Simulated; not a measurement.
# LaAlSi: Al on a Si site + Si on an Al site

Computed with a plane-wave PAW code (scalar-relativistic, PAW set soft_2): PBEsol, no spin polarisation, 420 eV cutoff, k-mesh 3×3×3.

The relaxed host crystal (Kohn–Sham gap 0.14 eV on this mesh):

```
Al La Si
1.0
    -2.13587    2.13587    7.30946
     2.13587   -2.13587    7.30946
     2.13587    2.13587   -7.30946
Al La Si
2 2 2
Direct
  0.95837 0.95837 0.00000
  0.70837 0.20837 0.50000
  0.12479 0.62479 0.50000
  0.37479 0.37479 0.00000
  0.54184 0.04184 0.50000
  0.79184 0.79184 0.00000
```

Supercell of 30 atoms, rows of the matrix [[2,-1,1],[1,2,3],[-2,-1,-2]] times the cell vectors; Al on a Si site at (0.542, 0.042, 0.500); Si on an Al site at (3.708, 1.208, 4.500) in fractions of the cell above. Atoms are relaxed at the host's cell, from a start shaken by 0.03 Å near the defect.

Distances from the Al atom (Å), by shell of the perfect crystal:

```csv
shell,perfect crystal,"relaxed, charge 0"
1 Si,2.43,2.43
2 Al,2.46,2.51
6 La,3.25,3.26 (3.24 to 3.30)
```

| charge | gap of the cell on the mesh (eV) |
| --- | --- |
| 0 | 0.00 |

Formation energy of the neutral defect: 0.42 eV; no atoms are exchanged with the outside, so it hangs on no chemical potential.

Caveats: small supercell, so energies and levels can be off by tenths of an eV; one random start near the defect, so other minima are possible.

Wall time of the runs, where recorded: PBEsol single point (30 atoms), 6.4 s; PBEsol cell relaxation (6 atoms), 34 s; PBEsol relaxation (30 atoms), 2 min. They ran on 8 threads of Arm Neoverse V2. The times give a sense of scale, and aren't a controlled comparison. The machines were shared with other jobs. The program was a development build.
